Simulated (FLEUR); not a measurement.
Here is a FLEUR MaX-R8.1 (later development tree) calculation.

inp.xml

```xml
<?xml version="1.0" encoding="UTF-8" standalone="no"?>
<fleurInput fleurInputVersion="0.39">
   <comment>
      ZrTiN2                                                                                              
   </comment>
   <calculationSetup>
      <cutoffs Kmax="4.6" Gmax="14.3" GmaxXC="14.3" numbands="0"/>
      <scfLoop itmax="100" minDistance="0.0002" maxIterBroyd="50" imix="Anderson" alpha="0.05" precondParam="0.0" spinf="2.0" sdNocoIR="T"/>
      <coreElectrons ctail="T" frcor="F" kcrel="0" coretail_lmax="0"/>
      <xcFunctional name="PBEs" relativisticCorrections="F"/>
      <magnetism jspins="1"/>
      <soc l_soc="F" theta="0.0" phi="0.0" spav="F"/>
      <expertModes spex="0" secvar="F"/>
      <geometryOptimization l_f="F" forcealpha="1.0" forcemix="BFGS" epsdisp="0.00001" epsforce="0.00001"/>
      <ldaU l_linMix="F" mixParam="0.05" spinf="1.0"/>
   </calculationSetup>
   <cell>
      <bzIntegration valenceElectrons="34.0" mode="hist" fermiSmearingEnergy="0.00183747">
         <kPointListSelection listName="default-1"/>
         <!-- k-points included here -->
         <xi:include xmlns:xi="http://www.w3.org/2001/XInclude" href="kpts.xml"> </xi:include>
      </bzIntegration>
      <!-- symmetry operations included here -->
      <xi:include xmlns:xi="http://www.w3.org/2001/XInclude" href="sym.xml"> </xi:include>
      <bulkLattice scale="1.0">
         <bravaisMatrix>
            <row-1>    2.9742628587364472     1.7171914620755950     9.6719051740653637</row-1>
            <row-2>   -2.9742628587364472     1.7171914620755950     9.6719051740653637</row-2>
            <row-3>    0.0000000000000000    -3.4343829243401625     9.6719051740653637</row-3>
         </bravaisMatrix>
      </bulkLattice>
   </cell>
   <atomSpecies>
      <species name="Zirconium (Zr)" element="Zr" atomicNumber="40">
         <mtSphere radius="2.32" gridPoints="777" logIncrement="0.016"/>
         <atomicCutoffs lmax="9" lnonsphr="9"/>
         <electronConfig flipSpins="F">
            <coreConfig>(1s1/2) (2s1/2) (2p1/2) (2p3/2) (3s1/2) (3p1/2) (3p3/2) (3d3/2) (3d5/2)</coreConfig>
[... 18 lines left out ...]
            <stateOccupation state="(3d5/2)" spinUp="0.600000" spinDown="0.600000"/>
         </electronConfig>
         <energyParameters s="4" p="4" d="3" f="4"/>
         <ldaU l="2" U="5" J="0.0" l_amf="F"/>
         <lo type="SCLO" l="0" n="3" eDeriv="0"/>
         <lo type="SCLO" l="1" n="3" eDeriv="0"/>
         <lo type="SCLO" l="1" n="3" eDeriv="1"/>
         <lo type="SCLO" l="3" n="4" eDeriv="2"/>
      </species>
      <species name="Nitrogen (N)" element="N" atomicNumber="7">
         <mtSphere radius="1.63" gridPoints="543" logIncrement="0.019"/>
         <atomicCutoffs lmax="8" lnonsphr="8"/>
         <electronConfig flipSpins="F">
            <coreConfig>(1s1/2)</coreConfig>
            <valenceConfig>(2s1/2) (2p1/2) (2p3/2)</valenceConfig>
            <stateOccupation state="(2p1/2)" spinUp="0.500000" spinDown="0.500000"/>
            <stateOccupation state="(2p3/2)" spinUp="1.000000" spinDown="1.000000"/>
         </electronConfig>
         <energyParameters s="2" p="2" d="3" f="4"/>
         <lo type="SCLO" l="0" n="2" eDeriv="2"/>
         <lo type="SCLO" l="1" n="2" eDeriv="2"/>
         <lo type="SCLO" l="2" n="3" eDeriv="2"/>
      </species>
   </atomSpecies>
   <atomGroups>
      <atomGroup species="Zirconium (Zr)">
         <relPos label="                   1">1.000/2.000 1.000/2.000 1.000/2.000</relPos>
         <force calculate="T" relaxXYZ="TTT"/>
      </atomGroup>
      <atomGroup species="Titanium (Ti)">
         <relPos label="                   2">.0000000000 .0000000000 .0000000000</relPos>
         <force calculate="T" relaxXYZ="TTT"/>
      </atomGroup>
      <atomGroup species="Nitrogen (N)">
         <relPos label="                   3">.2563260000 .2563260000 .2563260000</relPos>
         <relPos label="                   4">-.2563260000 -.2563260000 -.2563260000</relPos>
         <force calculate="T" relaxXYZ="TTT"/>
      </atomGroup>
   </atomGroups>
   <output dos="F" band="F" slice="F">
      <checks vchk="F" cdinf="F"/>
      <bandDOS minEnergy="-.5*Htr" maxEnergy="0.5*Htr" sigma="0.015" storeEVData="T"/>
      <vacuumDOS vacdos="F" integ="F" star="F" nstars="0" locx1="0.0" locy1="0.0" locx2="0.0" locy2="0.0" nstm="0" tworkf="0.0"/>
      <unfoldingBand unfoldBand="F" supercellX="1" supercellY="1" supercellZ="1"/>
      <plotting iplot="0" polar="F">
         <plot TwoD="T" vec1="  1.0  0.0  0.0" vec2="  0.0  1.0  0.0" vec3="  0.0  0.0  1.0" zero="  0.0  0.0  0.0" file="plot"/>
      </plotting>
      <chargeDensitySlicing numkpt="0" minEigenval="0.0" maxEigenval="0.0" nnne="0" pallst="F"/>
      <specialOutput eonly="F"/>
      <moessbauerParams electricFieldGradient="T" isomerShift="T" coreHyperfine="T" valenceHyperfine="T"/>
      <magneticCircularDichroism mcd="F" energyLo="-10.0" energyUp="0.0"/>
   </output>
  <!-- We include the file relax.xml here to enable relaxations (see documentation) -->
  <xi:include xmlns:xi="http://www.w3.org/2001/XInclude" href="relax.xml"> <xi:fallback/> </xi:include>
</fleurInput>
```

Contents of crystal.txt:

```
ZrTiN2
&input cartesian=F /
1.5739121241  0.9086985885  5.1181518042
-1.5739121241  0.9086985885  5.1181518042
0.0000000000  -1.8173971771  5.1181518042
1.8897261246
1.0 1.0 1.0

4
40 0.5000000000  0.5000000000  0.5000000000
22 0.0000000000  0.0000000000  0.0000000000
7 0.2563260000  0.2563260000  0.2563260000
7 0.7436740000  0.7436740000  0.7436740000

&kpt div1=8 div2=8 div3=8 gamma=T /
```

Potentials or basis: all-electron, FLAPW.

The run is started by

```sh
$ inpgen -f crystal.txt -profile fastHighL
$ # inp.xml edited to the form shown
$ fleur_MPI
```

Estimate the band gap on the k mesh.

none (metal or under the smearing width).

Eigenvalues of the final occupation matrices:
```csv
site,spin,trace,eigenvalues
atom type 2,1,1.50,0.28 0.28 0.31 0.31 0.31
```

Caveat: U without spin polarisation on a metal has little footing.

The PBEsol+U single point behind this (4 atoms in its input) took 3.4 min of wall time on one thread of Arm Neoverse V2. Command: `inpgen -f crystal.txt -profile fastHighL; fleur_MPI`. The host was shared with other jobs, which can slow a run.
